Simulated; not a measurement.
# NbRu3: the effect of target pressure

Crystal: NbRu3.

```
Ru Nb
1.0
     2.77506    0.00000    0.00000
    -1.38753    2.40327    0.00000
     0.00000    0.00000    9.01327
Ru Nb
3 1
Cartesian
  0.0000 1.6022 2.1190
  0.0000 1.6022 6.8943
  0.0000 0.0000 0.0000
  0.0000 0.0000 4.5066
```

The cell comes from a database or a generator and needn't be the stable form of this composition.

Alike in all runs:

```yaml
Program: an electronic-structure code
Task: relaxation of cell and atoms
Functional: PBEsol
Potentials_or_basis: built-in PAW
Cutoff: "420 eV (not typed: the program's choice for these potentials)"
k_mesh: 11 × 11 × 3
Occupations: fermi-dirac, width 0.05 eV
Spin: no spin polarisation
```

Each run relaxes the cell or the atoms first.

Q: One run gave: relaxed volume 13.15 Å³/atom. Which target pressure did it use?
A. 20 GPa
B. 0 GPa
C. 5 GPa
D. 30 GPa
E. 10 GPa

A: D.

| target pressure | relaxed volume (Å³/atom) |
| --- | --- |
| 0 GPa | 14.34 |
| 2 GPa | 14.24 |
| 5 GPa | 14.10 |
| 10 GPa | 13.88 |
| 20 GPa | 13.49 |
| 30 GPa | 13.15 |

Caveats: the plane-wave basis is chosen anew once the cell has moved, so the energies of steps on either side of that aren't comparable; the PAW data sets come from PBE, with cores solved anew for the run's functional, which leaves a small shift of forces and pressure.

Cost: 6 timed runs behind this (PBEsol cell relaxation; inputs of 4 atoms) took 24 to 32 s of wall time each (median 28 s), on 2 threads of Arm Neoverse V1. Launch command: `dft run input.yaml --threads 2 --pin off --max-ram 5632MiB --backend cpu --events-out ev --progress --plain --runs-dir out`. The hosts were shared, and the program was a development build.
